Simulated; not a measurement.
Input for the program (plane-wave DFT), Fe:

```yaml
crystal:
  lattice:
    - [2.4153734936, 0.0, 0.0]
    - [1.2012560615, 2.3586740141, 0.0]
    - [0.0072576999, -0.0001609533, 4.2730867543]
  atoms:
    - { symbol: Fe, position: [0.86300463, 0.77051534, 0.7500009], spin: 2.82 }
    - { symbol: Fe, position: [0.13699537, 0.22948466, 0.24999909], spin: 2.82 }
basis:
  ecutwfc: 180
kpoints:
  mp_grid: { grid: [6, 6, 4] }
hamiltonian:
  xc: r2scan
scf:
  occupations: { method: gaussian, width: 0.1 }
  lower_state_search: "off"
output:
  forces: true
  stress: true
  eigenvalues: true
  populations: true
magnetization:
  spin_polarized: true
```

Command:

```bash
dft run input.yaml --threads 1 --pin off --max-ram 1331MiB --backend cpu --events-out ev --progress --plain --runs-dir out
```

From the log (HF is the Harris–Foulkes energy, dr2 the density residual in eV):

```text
Warning: basis.ecutwfc = 180 eV is below the records' recommended 500 eV, and the density's cutoff is lower with it unless basis.ecutrho_ratio is high enough to keep the records' density cutoff: compare with a run at a higher cutoff
Pseudopotential: Fe, paw, valence charge 16, recommended cutoff 500 eV (meta_gga)
Crystal: 2 atoms, lattice volume = 24.344 Å³
Basis set: ecut = 180 eV, 135 PW (Γ), exchange–correlation on 48×48×80 points (64 copies of the dense FFT grid, shifted against one another)
Bands: 23, of which v1, the nominal top of the filled ones, is band 16 counted from 1 (15 counted from 0)
Symmetry: 2 space group operations
Space group: P-1 (ITA 2), of the structure as read, at distance tolerance 2.9e-5 Å
k-points: 76 of 144
PAW frozen core: Fe, regenerated for the run's functional (the file was generated under x = pbe(κ = 0.804, μ = 0.2195), c = pbe(β = 0.0667))
Initial density: superposition of atomic densities
Starting moments: Σ|m| = 5.64 μB on 2 of 2 sites
SCF iter   1: F=-8891.796572 eV  HF=-8917.536080 eV  Δρ=2.33e-1 (↑2.33e-1 ↓1.92e-1) dr2=1.92e1  dr2_τ=4.85e-1  dr2_m=3.20e-1  M=5.554 μB ∫|m|=5.588 μB
SCF iter   2: F=-8907.944899 eV  HF=-8910.018000 eV  Δρ=1.07e-1 (↑5.69e-2 ↓1.07e-1) dr2=1.50e0  dr2_τ=1.77e-1  dr2_m=4.26e-1  M=5.900 μB ∫|m|=6.134 μB  κ⁻¹=1.0e0(r=1)
SCF iter   3: F=-8909.882253 eV  HF=-8909.140388 eV  Δρ=3.36e-2 (↑3.36e-2 ↓2.98e-2) dr2=5.52e-1  dr2_τ=1.68e-2  dr2_m=6.00e-3  M=5.763 μB ∫|m|=6.076 μB  κ⁻¹=2.2e-3(r=2)
SCF iter   4: F=-8909.857853 eV  HF=-8909.660561 eV  Δρ=1.54e-2 (↑1.19e-2 ↓1.54e-2) dr2=1.34e-1  dr2_τ=3.50e-4  dr2_m=2.48e-3  M=5.715 μB ∫|m|=6.028 μB
   ...
SCF iter  15: F=-8909.937600 eV  HF=-8909.937600 eV  Δρ=1.41e-5 (↑9.54e-6 ↓1.41e-5) dr2=2.97e-8  dr2_τ=8.08e-10  dr2_m=3.58e-9  M=5.802 μB ∫|m|=6.129 μB  κ⁻¹=8.1e-5(r=8)
SCF iter  16: F=-8909.937600 eV  HF=-8909.937600 eV  Δρ=9.60e-6 (↑8.04e-6 ↓9.60e-6) dr2=1.61e-8  dr2_τ=3.83e-10  dr2_m=6.71e-10  M=5.802 μB ∫|m|=6.129 μB  κ⁻¹=1.2e-5(r=8)
SCF iter  17: F=-8909.937601 eV  HF=-8909.937600 eV  Δρ=4.80e-6 (↑3.31e-6 ↓4.80e-6) dr2=2.37e-9  dr2_τ=7.97e-11  dr2_m=3.24e-10  M=5.802 μB ∫|m|=6.129 μB
SCF 1 converged in 17 iterations: F = -8909.937601 eV  dr2 = 2.37e-9
this state was not tested for a lower state beside it, because the mixer in use, unlike msr1, does not test its closes by its own steps (another_mixer; see scf.mixing.algorithm and scf.lower_state_search)
SCF converged after 17 iterations
Magnetization: 5.8019 μB (18.9010 up, 13.0990 down)
Absolute magnetization: 6.1288 μB (∫|ρ↑−ρ↓|, with the PAW one-centre terms)
Per-site moments (μB) at R_I (Å): [(2.9480, 0.99634156611), (2.9480, 0.99634156611)]
Free energy (F): -8909.937601 eV
E sigma→0 (E₀):  -8909.933462 eV
Entropy (-TS):   -0.008278 eV (-4.139 meV/atom)
Fermi energy:    17.470342 eV
--- Forces (eV/Å), atoms counted from 1 ---
  atom   1  Fe     0.01090482    -1.37403295    -0.00894054
  atom   2  Fe    -0.01090482     1.37403295     0.00894054
--- Stress (GPa, compression-positive) ---
      -22.722613       4.084511       0.592460
        4.083860      18.179638      -0.503300
        0.592630      -0.502662     -35.500275
  P = ⅓ Tr σ = -13.3478 GPa (-133.478 kbar)
```

The inputs are trials, many of them unsound on purpose. Their numbers show the effect of the settings and aren't properties of the material.

Wall-clock times with 2 atoms in the input: PBE single point, 11 s; r2SCAN single point, 18 s. They ran on one thread (processor not recorded). Each time covers all that its run computed. The program was a development build.
